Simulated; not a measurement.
# SrGaGeH: stress in a strained cell

SrGaGeH is deformed so: zz strain of -1 %. What stress and forces result, by LAPW, PAW and all-electron datasets made for the crystal?

Method: DFT PBEsol, scalar-relativistic.

**1. Starting point**

It takes space group P3m1 (No. 156, trigonal). Conventional cell: a = 4.222 Å, b = 4.222 Å, c = 4.969 Å, α = 90.00°, β = 90.00°, γ = 120.00°. Sr (site symmetry 3m) has 3 H at 2.48 Å in its first shell of neighbours. Ga (site symmetry 3m) has 1 H at 1.72 Å in its first shell of neighbours. Ge (site symmetry 3m) is surrounded by 3 Ga at 2.51 Å. H (site symmetry 3m) has 1 Ga at 1.72 Å and 3 Sr at 2.48 Å in its first shell of neighbours.

Coordinates:

```xyz
4
Lattice="4.2221 0.0000 0.0000 -2.1111 3.6564 0.0000 0.0000 0.0000 4.9691" Properties=species:S:1:pos:R:3 pbc="T T T"
Sr    0.0000    0.0000    0.0000
Ga    2.1111    1.2188    2.7752
Ge    0.0000    2.4376    2.1874
H     2.1111    1.2188    4.5000
```

Atoms are numbered in the order of the input: Sr1, Ga2, Ge3, H4.

**2. After the deformation**

Space group P3m1 before, P3m1 after.

**3. All-electron LAPW**

input.yaml reads:

```yaml
crystal:
  lattice:
    - [4.2221017938, 0.0, 0.0]
    - [-2.1110508969, 3.6564474108, 0.0]
    - [0.0, 0.0, 4.919409]
  atoms:
    - { symbol: Sr, position: [0.0, 0.0, 0.0] }
    - { symbol: Ga, position: [0.6666666667, 0.3333333333, 0.5585] }
    - { symbol: Ge, position: [0.3333333333, 0.6666666667, 0.4402] }
    - { symbol: H, position: [0.6666666667, 0.3333333333, 0.9056] }
kpoints:
  mp_grid: { grid: [8, 8, 6] }
  band_path:
    path:
      - [0.0, 0.0, 0.0]
      - [0.5, 0.0, 0.0]
      - [0.3333333333, 0.3333333333, 0.0]
      - [0.0, 0.0, 0.0]
      - [0.0, 0.0, 0.5]
      - [0.5, 0.0, 0.5]
      - [0.3333333333, 0.3333333333, 0.5]
      - [0.0, 0.0, 0.5]
      - [0.5, 0.0, 0.5]
    npoints: 5
scf:
  occupations: { method: fermi_dirac, width: 0.03 }
hamiltonian:
  xc: pbesol
  pseudopotentials: { kind: all_electron, lapw: { basis_error: 0.001 } }
output:
  forces: true
  stress: true
  eigenvalues: true
```

Command:

```
dft run input.yaml --threads 1 --pin off --max-ram 4096MiB --backend cpu --events-out ev --progress --plain --runs-dir out
```

The program printed, shortened:

```text
[...]
Pseudopotentials: kind: all_electron
Pseudopotential: Sr, LAPW, valence charge 28, Koelling and Harmon's equation, gaussian nucleus
Pseudopotential: Ga, LAPW, valence charge 21, Koelling and Harmon's equation, gaussian nucleus
Pseudopotential: Ge, LAPW, valence charge 22, Koelling and Harmon's equation, gaussian nucleus
Pseudopotential: H, LAPW, valence charge 1, Koelling and Harmon's equation, gaussian nucleus
Functional definition: PBEsol
[...]
Crystal: 4 atoms, lattice volume = 75.945 Å³
Basis set: ecut = 376.1493098616227 eV, 1287 PW (Γ), exchange–correlation at level 2
Bands: 44, of which v1, the nominal top of the filled ones, is band 36 counted from 1 (35 counted from 0)
Symmetry: 6 space group operations
Space group: P3m1 (ITA 156), of the structure as read, at distance tolerance 4.2e-5 Å
k-points: 50 of 384 (time reversal used)
[...]
SCF iter   1: F=—  HF=-196420.214741 eV  |F-HF|=—  |Δ(HF+E_count)|=         —  Δρ=3.54e-2  dr2=1.10e0  ethr=1.53e-3  ⟨swp⟩=2.0  Hψ=13738  notcnv=0
[...]
the basis was enlarged: its passes take 141.2 KiB over the memory plan, 1 of 1 planned eigensolver slots
[...]
SCF iter  10: F=-196419.744128 eV  HF=-196419.744128 eV  |F-HF|=1.37e-9  |Δ(HF+E_count)|=   2.45e-8  Δρ=1.96e-6  dr2=3.73e-9  ethr=5.68e-11  ⟨swp⟩=3.0  Hψ=6237  notcnv=0
[...]
NSCF: frozen V_eff on 41 k-points
SCF converged after 10 iterations
Free energy (F): -196419.744128 eV
[...]
E sigma→0 (E₀):  -196419.744126 eV
Entropy (-TS):   -0.000004 eV (-0.001 meV/atom)
Fermi energy:    10.517173 eV
[...]
--- Forces (eV/Å), atoms counted from 1 ---
  atom   1  Sr    -0.00000000    -0.00000000     0.03283568
  atom   2  Ga    -0.00000000    -0.00000000    -0.18042057
  atom   3  Ge    -0.00000000    -0.00000000    -0.07543227
  atom   4  H     -0.00000000     0.00000000     0.22300488
[...]
--- Stress (GPa, compression-positive) ---
       -1.186892       0.000000       0.000000
        0.000000      -1.186892      -0.000000
        0.000000      -0.000000      -0.347310
  P = ⅓ Tr σ = -0.9070 GPa (-9.070 kbar)
--- Band table (eV; the first three rows and the last of 50) ---
[...]
```

It took 53 s on 1 thread of Intel Xeon 6975P-C (Granite Rapids), shared host; peak memory 0.64 GiB.

Read from it: pressure -0.91 GPa; gap 0.41 eV, direct at A; largest force 0.223 eV/Å.

**4. PAW on the default files**

input.yaml reads:

```yaml
crystal:
  lattice:
    - [4.2221017938, 0.0, 0.0]
    - [-2.1110508969, 3.6564474108, 0.0]
    - [0.0, 0.0, 4.919409]
  atoms:
    - { symbol: Sr, position: [0.0, 0.0, 0.0] }
    - { symbol: Ga, position: [0.6666666667, 0.3333333333, 0.5585] }
    - { symbol: Ge, position: [0.3333333333, 0.6666666667, 0.4402] }
    - { symbol: H, position: [0.6666666667, 0.3333333333, 0.9056] }
kpoints:
  mp_grid: { grid: [8, 8, 6] }
scf:
  occupations: { method: fermi_dirac, width: 0.03 }
hamiltonian:
  xc: pbesol
  pseudopotentials: { kind: paw }
output:
  forces: true
  stress: true
  eigenvalues: true
  efg: { contact_densities: true }
```

Command:

```
dft run input.yaml --threads 1 --pin off --max-ram 4096MiB --backend cpu --events-out ev --progress --plain --runs-dir out
```

The program printed, shortened:

```text
Sr: output.efg is read without spin–orbit coupling, which moves field gradients at and beside such atoms by some per cent and up to a factor of two; PAW files take it under magnetization.noncollinear and magnetization.spin_orbit
[...]
Pseudopotentials: kind: paw
Pseudopotential: Sr, paw, valence charge 10, recommended cutoff 420 eV (normal)
Pseudopotential: Ga, paw, valence charge 13, recommended cutoff 420 eV (normal)
Pseudopotential: Ge, paw, valence charge 14, recommended cutoff 420 eV (normal)
Pseudopotential: H, paw, valence charge 1, recommended cutoff 420 eV (normal)
[... 1 set-up line as earlier in the session ...]
[...]
Crystal: 4 atoms, lattice volume = 75.945 Å³
Basis set: ecut = 420 eV, 1475 PW (Γ), exchange–correlation on 60×60×72 points (8 copies of the dense FFT grid, shifted against one another)
[...]
--- Stress (GPa, compression-positive) ---
       -1.193900       0.000000       0.000000
        0.000000      -1.193900      -0.000000
        0.000000      -0.000000      -0.343247
  P = ⅓ Tr σ = -0.9103 GPa (-9.103 kbar)
--- PAW observables at the nuclei: V_zz in 10²¹ V/m², potentials from the cell's mean, atoms counted from 1 ---
  atom   1  Sr V_zz =    +3.193301   η = 0.0000   by run symmetry: allowed
            electrostatic potential = -5509.277987 V   contact ρ = 400382.088441 e/Å³
  atom   2  Ga V_zz =    +2.913353   η = 0.0000   by run symmetry: allowed
            electrostatic potential = -4131.551159 V   contact ρ = 187050.452012 e/Å³
  atom   3  Ge V_zz =    -7.099609   η = 0.0000   by run symmetry: allowed
            electrostatic potential = -4322.556185 V   contact ρ = 209847.652006 e/Å³
  atom   4  H  V_zz =    +0.426845   η = 0.0000   by run symmetry: allowed
            electrostatic potential = -43.726955 V   contact ρ = 2.734452 e/Å³
--- Band table (eV; the first three rows and the last of 50) ---
[... band rows left out ...]
[...]
```

It took 5.8 s on 1 thread of Intel Xeon 6975P-C (Granite Rapids), shared host; peak memory 0.52 GiB.

This run gives: pressure -0.91 GPa; gap on the k mesh 0.41 eV; largest force 0.225 eV/Å; Vzz Sr1 3.19 (η = 0.00), Ga2 2.91 (η = 0.00), Ge3 -7.10 (η = 0.00), H4 0.43 (η = 0.00) (10²¹ V/m²).

**5. All-electron PAW on datasets made for the crystal**

Edit input.yaml of step 4 so:

```diff
@@ -16,3 +16,3 @@
   xc: pbesol
-  pseudopotentials: { kind: paw }
+  pseudopotentials: { kind: all_electron, datasets: crystal }
 output:
```

Command:

```
dft run input.yaml --threads 1 --pin off --max-ram 4096MiB --backend cpu --events-out ev --progress --plain --runs-dir out
```

The program printed, shortened:

```text
[...]
Sr: output.efg is read without spin–orbit coupling, which moves field gradients at and beside such atoms by some per cent and up to a factor of two; PAW files take it under magnetization.noncollinear and magnetization.spin_orbit
[...]
[... 1 set-up line as earlier in the session ...]
Pseudopotential: Sr, paw, valence charge 10, recommended cutoff 380 eV (normal), Koelling and Harmon's equation, gaussian nucleus
Pseudopotential: Ga, paw, valence charge 13, recommended cutoff 380 eV (normal), Koelling and Harmon's equation, gaussian nucleus
Pseudopotential: Ge, paw, valence charge 14, recommended cutoff 380 eV (normal), Koelling and Harmon's equation, gaussian nucleus
Pseudopotential: H, paw, valence charge 1, recommended cutoff 380 eV (normal), Koelling and Harmon's equation, gaussian nucleus
[... 1 set-up line as earlier in the session ...]
[...]
Crystal: 4 atoms, lattice volume = 75.945 Å³
[...]
--- Stress (GPa, compression-positive) ---
       -1.187962       0.000000       0.000000
        0.000000      -1.187962      -0.000000
        0.000000      -0.000000      -0.348188
  P = ⅓ Tr σ = -0.9080 GPa (-9.080 kbar)
--- PAW observables at the nuclei: V_zz in 10²¹ V/m², potentials from the cell's mean, atoms counted from 1 ---
  atom   1  Sr V_zz =    +3.160751   η = 0.0000   by run symmetry: allowed
            electrostatic potential = -5507.400995 V   contact ρ = 400448.387169 e/Å³
  atom   2  Ga V_zz =    +2.930916   η = 0.0000   by run symmetry: allowed
            electrostatic potential = -4129.919245 V   contact ρ = 187118.453507 e/Å³
  atom   3  Ge V_zz =    -7.114519   η = 0.0000   by run symmetry: allowed
            electrostatic potential = -4320.912621 V   contact ρ = 209915.731225 e/Å³
  atom   4  H  V_zz =    +0.416347   η = 0.0000   by run symmetry: allowed
            electrostatic potential = -43.743946 V   contact ρ = 2.738300 e/Å³
--- Band table (eV; the first three rows and the last of 50) ---
[... band rows left out ...]
[...]
```

Wall time 18 s (1 thread of Intel Xeon 6975P-C (Granite Rapids), shared host); peak memory 1 GiB.

This run gives: pressure -0.91 GPa; gap on the k mesh 0.41 eV; largest force 0.223 eV/Å; Vzz Sr1 3.16 (η = 0.00), Ga2 2.93 (η = 0.00), Ge3 -7.11 (η = 0.00), H4 0.42 (η = 0.00) (10²¹ V/m²).

**6. Stress and forces compared**

Stress (GPa, compression positive):

```tsv
method	xx	yy	zz	yz	xz	xy
LAPW	-1.19	-1.19	-0.35	0.00	0.00	0.00
PAW	-1.19	-1.19	-0.34	0.00	0.00	0.00
crystal datasets	-1.19	-1.19	-0.35	0.00	0.00	0.00
```

Forces (eV/Å):

```tsv
atom	LAPW x	LAPW y	LAPW z	PAW x	PAW y	PAW z	crystal datasets x	crystal datasets y	crystal datasets z
Sr1	0.000	0.000	0.033	0.000	0.000	0.032	0.000	0.000	0.033
Ga2	0.000	0.000	-0.180	0.000	0.000	-0.183	0.000	0.000	-0.181
Ge3	0.000	0.000	-0.075	0.000	0.000	-0.075	0.000	0.000	-0.076
H4	0.000	0.000	0.223	0.000	0.000	0.225	0.000	0.000	0.223
```

```
          method  pressure (GPa)  gap on the k mesh (eV)  largest force (eV/Å)  Vzz Sr1 (10²¹ V/m²)  Vzz Ga2 (10²¹ V/m²)  Vzz Ge3 (10²¹ V/m²)  SCF cycles, by the record's count
            LAPW           -0.91                    0.41                 0.223                    –                    –                    –                                 10
             PAW           -0.91                    0.41                 0.225                 3.19                 2.91                -7.10                                  7
crystal datasets           -0.91                    0.41                 0.223                 3.16                 2.93                -7.11                                  9
```

**7. Outcome**

| quantity | value |
| --- | --- |
| pressure | LAPW -0.91, PAW -0.91, crystal datasets -0.91 GPa |
| largest shear or deviatoric stress (LAPW) | 0.56 GPa |

**Reading.** The largest part of the stress beyond the pressure is 0.56 GPa in size, in the zz component; the atoms are carried along and not relaxed. No run of the undeformed cell stands beside it, so pressure and stress hold what the given cell had before the change, as far as its symmetry allows. PAW: stress within 0.01 GPa of LAPW, forces within 3 meV/Å. Crystal datasets: stress within 0.01 GPa of LAPW, forces within 1 meV/Å.
